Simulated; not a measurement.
## FePt3

Level of theory: DFT, r²SCAN, scalar-relativistic, collinear spin; plane waves to 500 eV with PAW datasets, Γ-centred 10×10×10 mesh, 0.05 eV Gaussian smearing; PAW files: the program's generated set soft_2.

```xyz
4
Lattice="3.8895 0.0000 0.0000 0.0000 3.8895 0.0000 0.0000 0.0000 3.8895" Properties=species:S:1:pos:R:3 pbc="T T T"
Fe    0.0000    0.0000    0.0000
Pt    0.0000    1.9447    1.9447
Pt    1.9447    0.0000    1.9447
Pt    1.9447    1.9447    0.0000
```

The chain of runs began from a cell as deposited in COD, expanded in volume.

Magnetic state: ferromagnetic, site spin moments Fe 3.57; Pt 0.45 μB.

Cell and atoms are those of this level's equilibrium.

The cell has space group Pm-3m (read at 0.01 Å). In it the stress is -0.02, -0.02, -0.02, 0.00, 0.00, 0.00 GPa and the largest force component 0.000 eV/Å. Each change below starts from this cell, without further relaxation. Stress is in GPa, positive in compression, in the order xx, yy, zz, yz, xz, xy; energies are counted from the cell above and are free energies with the smearing's entropy, which match forces and stress in a metal.

**Question.** One atom was moved along a Cartesian axis, and these forces appeared. Which atom, and about how far?
```
atom  Fx (eV/Å)     Fy      Fz
 Fe1      0.000  0.000  -0.090
 Pt2      0.000  0.000   0.044
 Pt3      0.000  0.000   0.044
 Pt4      0.000  0.000   0.002
```

**Answer.** Atom 1 (Fe) is moved by 0.02 Å along z; the energy changes by 0.9 meV per cell.

**Question.** A single strain component, atoms carried along, gave the stress 0.30, 0.30, -0.06, 0.00, 0.00, -3.50. Which component, and about how large?

**Answer.** An engineering strain of 3 % in xy; the energy changes by 19.2 meV per cell.

**Question.** All atoms and the cell are disturbed at random:
```xyz
4
Lattice="3.9681 0.0053 -0.0405 0.0053 3.9576 0.0134 -0.0405 0.0134 3.9552" Properties=species:S:1:pos:R:3 pbc="T T T"
Fe    0.0807    0.0490   -0.0296
Pt   -0.1613    1.9998    2.1095
Pt    1.9542   -0.0732    1.8964
Pt    2.0594    2.0007   -0.0481
```
Give the energy change, the stress and the forces.

**Answer.** 466.8 meV per cell; stress -6.48, -9.11, -6.04, -0.74, -1.80, -1.73 GPa. Spin moments: Fe 3.60; Pt 0.49, 0.48 μB.
```tsv
atom	Fx (eV/Å)	Fy	Fz
Fe1	-0.167	-0.132	0.173
Pt2	2.254	-0.555	-1.156
Pt3	-0.777	1.236	0.086
Pt4	-1.309	-0.549	0.897
```

Scalar-relativistic only: spin–orbit splittings of the heavy atoms' levels are missing. The run wasn't fully tested for a lower electronic state. Site moments are of spin, integrated over atomic spheres. Only parallel moments were tried, so the real magnetic order may be another.

Time and hardware: 4 timed runs behind this (inputs of 4 atoms) took 31 s to 4.7 min of wall time each, on 4 threads of Arm Neoverse V2. Launch command: `dft run input.yaml --threads 4 --pin off --max-ram 7168MiB --backend cpu --events-out ev --progress --plain --runs-dir out`. The hosts were shared, and the program was a development build.
